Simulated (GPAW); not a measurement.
ZrRu in GPAW: convergence with convergence criteria

ZrRu:

```
CELL_PARAMETERS angstrom
3.25300 0.00000 0.00000
0.00000 3.25300 0.00000
0.00000 0.00000 3.25300
ATOMIC_POSITIONS crystal
Ru 0.00000 0.00000 0.00000
Zr 0.50000 0.50000 0.50000
```

- Program: GPAW 26.7.0
- Task: convergence study
- Functional: PBE
- Potentials or basis: GPAW PAW data sets (gpaw-data 1.2.1)
- Cutoff: 600 eV
- Basis: pw
- k mesh: 8 × 8 × 8
- Occupations: fermi-dirac, width 0.05 eV
- Spin: no spin polarisation

These are the settings of the first run; the series varies convergence criteria, with any setting tied to it.

Hardware: 1 thread of Arm Neoverse V1, with other jobs on the host.

```csv
convergence criteria,"energy less the tightest run, at zero smearing (meV/atom)",pressure (GPa),SCF cycles,CPU time (s),peak memory (GiB)
density=0.001 energy=0.01 eigenstates=0.0001,0.00,1.94,8,14,0.16
default,0.00,1.99,9,17,0.16
density=1e-05 energy=1e-05,0.00,2.00,10,18,0.16
density=1e-05 forces=0.0001,0.00,2.00,11,18,0.16
density=1e-06 energy=1e-06 eigenstates=1e-10,0.00,2.00,12,20,0.16
```

Against the tightest run, the energy stays within 1 meV/atom from density=0.001 energy=0.01 eigenstates=0.0001 on; the pressure stays within 0.1 GPa from density=0.001 energy=0.01 eigenstates=0.0001 on. The tightest run that finished is the yardstick and may itself not be fully converged.
